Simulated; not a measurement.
The system is TiOs.

```
Os Ti
1.0
     3.08000    0.00000    0.00000
     0.00000    3.08000    0.00000
     0.00000    0.00000    3.08000
Os Ti
1 1
Direct
  0.00000 0.00000 0.00000
  0.50000 0.50000 0.50000
```

Base run:

```yaml
Program: an electronic-structure code
Functional: PBEsol
Potentials_or_basis: built-in PAW
Cutoff: 420 eV
Density_cutoff: 1680 eV
k_mesh: 9 × 9 × 9
Occupations: fermi-dirac, width 0.05 eV
Spin: no spin polarisation
```

Its results: band gap on the k mesh none (metal or under the smearing width); pressure -4.4 GPa.

Q: The run is repeated on the same cell with these changes: k mesh from 9 × 9 × 9 to 7 × 7 × 7; spin from no spin polarisation to spin-orbit coupling, no magnetisation; potential files from those of the base run to others of the same set. What comes out?

A: Band gap on the k mesh none (metal or under the smearing width); pressure -4.0 GPa.

Several settings changed at once, so the effect can't be laid on one alone.

Caveats: the PAW data sets come from PBE, with cores solved anew for the run's functional, which leaves a small shift of forces and pressure.

Not every run made on this cell is shown here.

Wall times with 2 atoms in the input: PBEsol single point, 0.74 s on 2 threads of Intel Xeon Platinum 8375C (Ice Lake); PBEsol band structure with spin-orbit coupling, 8.2 s on 2 threads of Arm Neoverse V2. This isn't a like-for-like benchmark. The hosts were shared, and the program was a development build.
